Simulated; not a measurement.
H2O on the (111) surface of Sn, space group Fd-3m (No. 227) (top face towards +c; held atoms: 1, 2, 3, 4, 5, 6, 7, 8), one molecule per 76.7 Å². Starting structure (flat, lowest atom O over a hollow Sn-Sn site; the molecule's atoms stand last):

```
CELL_PARAMETERS angstrom
9.41342 0.00000 0.00000
-4.70671 8.15226 0.00000
0.00000 0.00000 22.80377
ATOMIC_POSITIONS crystal
Sn 0.66667 0.33333 0.35082
Sn 0.66667 0.83333 0.35082
Sn 0.16667 0.33333 0.35082
Sn 0.16667 0.83333 0.35082
Sn 0.50000 0.50000 0.39295
Sn 0.50000 0.00000 0.39295
Sn 0.00000 0.50000 0.39295
Sn 0.00000 0.00000 0.39295
Sn 0.00000 0.50000 0.52418
Sn 0.00000 0.00000 0.52418
Sn 0.50000 0.50000 0.52418
Sn 0.50000 0.00000 0.52418
Sn 0.83333 0.66667 0.56433
Sn 0.83333 0.16667 0.56433
Sn 0.33333 0.66667 0.56433
Sn 0.33333 0.16667 0.56433
O 0.66667 0.33333 0.61388
H 0.77557 0.34119 0.61388
H 0.58729 0.21401 0.61388
```

Method: DFT PBE, scalar-relativistic, plane waves, PAW. Settings: cutoff 420 eV, Γ-centred mesh 3×3×1 on the computed 19-atom cell, Gaussian smearing of 0.10 eV; no spin polarisation. The cell repeats along c with a dipole correction in the vacuum.

E_ads is per molecule, from the clean relaxed slab and the free relaxed molecule; negative means bound; no zero-point or thermal terms, forces under 0.04 eV/Å, and the free molecule is spin-polarised where open-shell. Heights count from the highest slab atom.

Question: What does it relax to?

Answer: E_ads = -1.26 eV; the molecule stays whole. Final structure after 51 steps:

```
CELL_PARAMETERS angstrom
9.41342 0.00000 0.00000
-4.70671 8.15226 0.00000
0.00000 0.00000 22.80377
ATOMIC_POSITIONS crystal
Sn 0.66667 0.33333 0.35082
Sn 0.66667 0.83333 0.35082
Sn 0.16667 0.33333 0.35082
Sn 0.16667 0.83333 0.35082
Sn 0.50000 0.50000 0.39295
Sn 0.50000 0.00000 0.39295
Sn 0.00000 0.50000 0.39295
Sn 0.00000 0.00000 0.39295
Sn 0.20290 0.41555 0.48565
Sn 0.20561 0.91560 0.48561
Sn 0.70839 0.41646 0.48550
Sn 0.70718 0.91821 0.48559
Sn 0.03995 0.58721 0.54052
Sn 0.04119 0.08500 0.53882
Sn 0.53907 0.58547 0.53608
Sn 0.54022 0.08572 0.53837
O 0.85229 0.65790 0.65635
H 0.81578 0.56884 0.68443
H 0.75220 0.63447 0.63554
```

Each end is the local minimum that its start leads to. This functional has no dispersion correction, so weak binding is underestimated.

Wall time of the runs, where recorded: PBE cell relaxation (2 atoms), 8.3 s on 4 threads; PBE single point (3 runs, 3 to 19 atoms), 4 to 51 s each on 4 threads; PBE relaxation (4 runs, 3 to 19 atoms), 45 s to 53 min each on 1 to 4 threads. They ran on Arm Neoverse V1 (where recorded). Launch command of the longest: `dft run input.yaml --threads 4 --pin off --max-ram 10240MiB --backend cpu --events-out ev --progress --plain --runs-dir out`. The times give a sense of scale, and aren't a controlled comparison. Some hosts were shared with other jobs. The program was a development build.
